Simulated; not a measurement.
# AlPt3: further runs on the relaxed cell

One table from this session's results is given with a row withheld; the runs are named, their logs left out.

Computed with an electronic-structure code (DFT PBE, scalar-relativistic, plane waves, PAW, unless a step's input says otherwise).

1 further run of the same task is left out (set aside as unsound or not needed).

### The structure to begin with

It takes space group Pm-3m (No. 221, cubic). Conventional cell: a = 3.919 Å, b = 3.919 Å, c = 3.919 Å, α = 90.00°, β = 90.00°, γ = 90.00°. Al (site symmetry m-3m) has 12 Pt at 2.77 Å as nearest neighbours. Around Pt (site symmetry 4/mmm) lie 4 Al at 2.77 Å and 8 Pt at 2.77 Å.

As a file:

```xyz
4
Lattice="3.9193 0.0000 0.0000 0.0000 3.9193 0.0000 0.0000 0.0000 3.9193" Properties=species:S:1:pos:R:3 pbc="T T T"
Al    0.0000    0.0000    0.0000
Pt    0.0000    1.9597    1.9597
Pt    1.9597    1.9597    0.0000
Pt    1.9597    0.0000    1.9597
```

It goes back to an entry of the Materials Project, which need not be the stable form.

It is the result of an earlier relaxation at this level (volume 15.05 Å³/atom; gap on the mesh: none (metal)).

Set-up of the first run:

input.yaml

```yaml
crystal:
  lattice:
    - [3.9193309366, 0.0, 0.0]
    - [0.0, 3.9193309366, 0.0]
    - [0.0, 0.0, 3.9193309366]
  atoms:
    - { symbol: Al, position: [0.0, 0.0, 0.0] }
    - { symbol: Pt, position: [0.0, 0.5, 0.5] }
    - { symbol: Pt, position: [0.5, 0.5, 0.0] }
    - { symbol: Pt, position: [0.5, 0.0, 0.5] }
basis:
  ecutwfc: 420
kpoints:
  mp_grid: { grid: [12, 12, 12] }
  band_path:
    path:
      - [[0.0, 0.0, 0.0], [0.0, 0.5, 0.0], [0.5, 0.5, 0.0], [0.0, 0.0, 0.0], [0.5, 0.5, 0.5], [0.0, 0.5, 0.0]]
      - [[0.5, 0.5, 0.5], [0.5, 0.5, 0.0]]
    npoints: 14
hamiltonian:
  xc: pbe
scf:
  occupations: { method: gaussian, width: 0.1 }
  n_extra_bands: 10
output:
  forces: true
  stress: true
  eigenvalues: true
  populations: true
  dos: { projected: true, de: 0.02, nscf_kmesh: { grid: [18, 18, 18] } }
  bader: true
```

Launch:

```console
dft run input.yaml --threads 1 --pin off --max-ram 2560MiB --backend cpu --events-out ev --progress --plain --runs-dir out
```

Steps of the session up to this table: Bands, states and charges; The cell as listed, for comparison; Point at V/V0 = 0.97; Volume × 1.03; The cell scaled to 0.94 of its volume; Point at V/V0 = 1.06; Point at V/V0 = 0.91; Point at V/V0 = 1.10; Point at V/V0 = 0.88.

One of the session's tables, all rows but one given; the rest of the session is left out.

It belongs to the step «Fit of the equation of state». 

```
volume (Å³/atom)  energy above the lowest point (meV/atom)  pressure (GPa)
          13.245                                     196.4           39.73
          13.697                                     103.2           26.92
          14.148                                      42.9           16.26
          14.600                                      10.0            7.38
          15.051                                       0.0            0.00
          15.503                                         ?               ?
          15.954                                      33.8          -11.23
          16.556                                      86.8          -16.68
```

**Question.** Estimate the row for volume (Å³/atom) = 15.503.

Worked estimate for «energy above the lowest point (meV/atom)». A straight line through the neighbours (15.051, 0.0) and (15.954, 33.8) gives 0.0 + (33.8 − 0.0) × (15.503 − 15.051) / (15.954 − 15.051) = 16.9; a parabola fitted to 4 rows on both sides gives 9.3.

As computed: energy above the lowest point (meV/atom): 9.0; pressure (GPa): -6.14. In «energy above the lowest point (meV/atom)» the line misses by +7.9 and the parabola by +0.3.

Wall times with 4 atoms in the input, where recorded: PBE single point (9 runs), 3.7 to 27 s each; PBE cell relaxation, 24 s. They ran on one thread of Intel Xeon Platinum 8559C (Emerald Rapids). This isn't a like-for-like benchmark. The hosts were shared, so the times are rough. The program was a development build.
